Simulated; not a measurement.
Debugging a breakdown of dispersion, smearing and cutoff terms of TiO₂, space group I4_1/amd (unnamed code through its Python package).

The script, `terms_tio2.py`:
```python
import dft as az

KGRID = (1, 1, 1)
OCCUPATIONS = "fixed"
MAX_SCF = 50


def main() -> None:
    cell = (
        az.Lattice.of([-1.8921, 1.8921, 4.7573], [1.8921, -1.8921, 4.7573], [1.8921, 1.8921, -4.7573])
        .atom("Ti", [0.0, 0.0, 0.0])
        .atom("Ti", [0.75, 0.25, 0.5])
        .atom("O", [0.2081, 0.2081, 0.0])
        .atom("O", [0.9581, 0.4581, 0.5])
        .atom("O", [0.5419, 0.0419, 0.5])
        .atom("O", [0.7919, 0.7919, 0.0])
    )

    calculation = (
        cell.calculation()
        .kpoints(*KGRID)
        .occupations(OCCUPATIONS)
        .scf(max_iterations=MAX_SCF)
    )
    with_term = calculation.functional("rpbe", dispersion="d3bj").basis(420).cutoff_correction(570).run().report
    without = calculation.functional("rpbe").basis(420).run().report
    finer = calculation.functional("rpbe").basis(570).run().report
    removed = az.free_energy_without(with_term, az.EnergyTerm.DISPERSION)
    print(f"dispersion term            {with_term['components']['e_disp']:.5f} eV")
    print(f"F less dispersion          {removed:.5f} eV, run without it {without['free_energy_ev']:.5f} eV")
    print(f"F less smearing term       {az.free_energy_without(without, az.EnergyTerm.SMEARING):.5f} eV")
    print(f"estimated gain to 570 eV   {with_term['cutoff_correction']['energy_ev']:.5f} eV, found {finer['free_energy_ev'] - without['free_energy_ev']:.5f} eV")


if __name__ == "__main__":
    main()
```

`python terms_tio2.py` gives:
```text
dispersion term            -5.53177 eV
F less dispersion          -7284.01995 eV, run without it -7284.01995 eV
F less smearing term       -7284.01995 eV
estimated gain to 570 eV   -0.02891 eV, found -0.02892 eV
```

The script ran to its end, but the result can't be trusted. Why?

The fault: a single k-point is too coarse for this small cell. The correction:

```diff
--- before
+++ after
@@ -2,3 +2,2 @@
 
-KGRID = (1, 1, 1)
 OCCUPATIONS = "fixed"
@@ -20,3 +19,3 @@
         cell.calculation()
-        .kpoints(*KGRID)
+        .kpoints(7)
         .occupations(OCCUPATIONS)
```

With that change:

```console
$ python terms_tio2.py
dispersion term            -5.53177 eV
F less dispersion          -7293.05018 eV, run without it -7293.05018 eV
F less smearing term       -7293.05018 eV
estimated gain to 570 eV   -0.02350 eV, found -0.02345 eV
```

Absolute energies stand on the zero of these potentials, so only differences at equal settings mean something. A total without «per atom» is that of the cell as typed. Spin is left out of this run. The starting cell is as deposited in a crystallographic database; the results hold for this polymorph, which needn't be the stable one. Finished in 9.2 s on 1 thread of Arm Neoverse V2, with other jobs on the host, peak memory 0.44 GiB.

(Lines on the test bed's own set-up are left out of the output.)
